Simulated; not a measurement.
Cell and atoms are relaxed with the symmetry kept. Start:

```
Sr Ag
1.0
     5.67500    0.00000    0.00000
    -2.83750    4.91469    0.00000
     0.00000    0.00000    4.61900
Sr Ag
1 5
Cartesian
  0.0000 0.0000 0.0000
  0.0000 3.2765 0.0000
  2.8375 1.6382 0.0000
  2.8375 0.0000 2.3095
  1.4187 2.4573 2.3095
  -1.4187 2.4573 2.3095
```

Theory: DFT PBEsol, scalar-relativistic, plane waves, PAW.

Settings: cutoff 420 eV, Γ-centred mesh 6×6×8 on the computed 6-atom cell, Gaussian smearing of 0.10 eV; no spin polarisation.

Question: What does it relax to?

Answer: The volume goes down by 0.65 Å³/atom to 20.82 Å³/atom, and the energy falls by 4.6 meV/atom. Final structure:
```cif
data_structure
_symmetry_space_group_name_H-M 'P6/mmm'
_symmetry_Int_Tables_number 191
_cell_length_a 5.6013
_cell_length_b 5.6013
_cell_length_c 4.5981
_cell_angle_alpha 90.000
_cell_angle_beta 90.000
_cell_angle_gamma 120.000
_cell_volume 124.93
loop_
_atom_site_label
_atom_site_type_symbol
_atom_site_symmetry_multiplicity
_atom_site_Wyckoff_symbol
_atom_site_fract_x
_atom_site_fract_y
_atom_site_fract_z
_atom_site_occupancy
Sr1 Sr 1 a 0.00000 0.00000 0.00000 1
Ag1 Ag 2 c 0.33333 0.66667 0.00000 1
Ag2 Ag 3 g 0.50000 0.00000 0.50000 1
```

Course of the relaxation (steps run on the plane waves of an earlier cell, and the basis is chosen afresh near the end, so energy and pressure can step there; trial steps that raised the energy were taken back; energies are free energies):

```tsv
step	E − E_final (meV/atom)	P (GPa)	V (Å³/atom)
1	4.6	-2.14	21.47
2	1.3	1.41	20.46
3	-0.1	-0.08	20.84
4	-0.1	-0.01	20.82
5	0.0	-0.01	20.82
```

Cost: 1 run of about 1.6 core-minutes, on Arm Neoverse V1 (shared hosts).